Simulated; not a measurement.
This script for a check of PAW against all-electron LAPW of Br, space group Pm-3m with the program through its Python package holds a mistake.

Input file `br.cif`:
```cif
data_Br
_cell_length_a 4.597640
_cell_length_b 4.597640
_cell_length_c 4.597640
_cell_angle_alpha 90.00000
_cell_angle_beta 90.00000
_cell_angle_gamma 90.00000
_symmetry_space_group_name_H-M 'P 1'
_symmetry_Int_Tables_number 1
loop_
_symmetry_equiv_pos_as_xyz
'x, y, z'
loop_
_atom_site_label
_atom_site_type_symbol
_atom_site_fract_x
_atom_site_fract_y
_atom_site_fract_z
Br1 Br    0.500000    0.000000    0.000000
Br2 Br    0.000000    0.500000    0.000000
Br3 Br    0.000000    0.000000    0.500000
```

`run_paw_lapw.py`:
```python
"""Checking the PAW result for Br with LAPW."""

import dft as az
from ase.io import read
import numpy as np


def count_gap(report):
    # lowest empty less highest filled band, counting bands; zero where they overlap
    return max(report.get("gap_by_band_count_ev") or 0.0, 0.0)

atoms = read("br.cif")
structure = az.Crystal.from_ase(atoms)

job = structure.calculation()
job = job.functional("lda")
job = job.kpoints(7, 7, 7)
job = job.occupations(az.OccupationsMethod.METHFESSEL_PAXTON, width=0.05)
job = job.stress()
job = job.forces()
job = job.band_table()
variants = {
    "PAW": job.pseudopotentials("paw"),
    "LAPW": job.pseudopotentials("all_electron", lapw=True),
}
# totals differ by the cores that each treatment holds, so compare what does not depend on them
rows = []
for label, variant in variants.items():
    report = variant.run().report()
    levels = np.array(report["eigenvalues_ev"][0]) - report["fermi_energy_ev"]
    print(label, "levels at the first k-point near E_F:", np.round(levels[np.abs(levels) < 5], 3))
    rows.append((label, report["n_electrons"], np.trace(report["stress_gpa"]) / 3, count_gap(report)))
print("     treatment  electrons in bands           P GPa  gap by band count eV")
for row in rows:
    print(f"{str(row[0]):>14s}  {row[1]:18.1f}  {row[2]:14.3f}  {row[3]:20.3f}")
```

```console
$ python run_paw_lapw.py
DeckWarning: basis.ecutwfc = 420 eV, auto-derived from the records' recommended cutoffs: set by Br (normal level)
Traceback (most recent call last):
  File "run_paw_lapw.py", line 29, in <module>
    report = variant.run().report()
TypeError: 'dict' object is not callable
$ echo $?
1
```
(Warnings from the package without file and line.)

Why does it end like this?

The fault: report is a dict, not a method. The correction:

```diff
--- before
+++ after
@@ -28,3 +28,3 @@
 for label, variant in variants.items():
-    report = variant.run().report()
+    report = variant.run().report
     levels = np.array(report["eigenvalues_ev"][0]) - report["fermi_energy_ev"]
```

The mended script runs so:

`python run_paw_lapw.py` gives:
```text
DeckWarning: basis.ecutwfc = 420 eV, auto-derived from the records' recommended cutoffs: set by Br (normal level)
PAW levels at the first k-point near E_F: [-3.721 -3.721 -3.721 -0.976 -0.976 -0.976  0.276  0.276  0.276  4.756]
LAPW levels at the first k-point near E_F: [-3.722 -3.722 -3.722 -0.977 -0.977 -0.977  0.276  0.276  0.276  4.754]
     treatment  electrons in bands           P GPa  gap by band count eV
           PAW                21.0          -4.186                 0.000
          LAPW                75.0          -4.173                 0.000
```
(Warnings from the package without file and line.)

The cell holds an odd number of electrons and is run without spin, so a magnetic state may lie lower. A gap by band count of zero or less means overlapping bands, a metal, and at an odd count of electrons it is no gap at all. This isn't the structure that Br takes at ambient conditions. Gaps and levels are Kohn-Sham values on a finite set of k-points, without spin-orbit coupling. Pressure is positive in compression; the treatments may keep other shells as core, so totals and counts of electrons can differ. Finished in 13 s on 1 thread of Arm Neoverse V1, with other jobs on the host, peak memory 0.5 GiB.
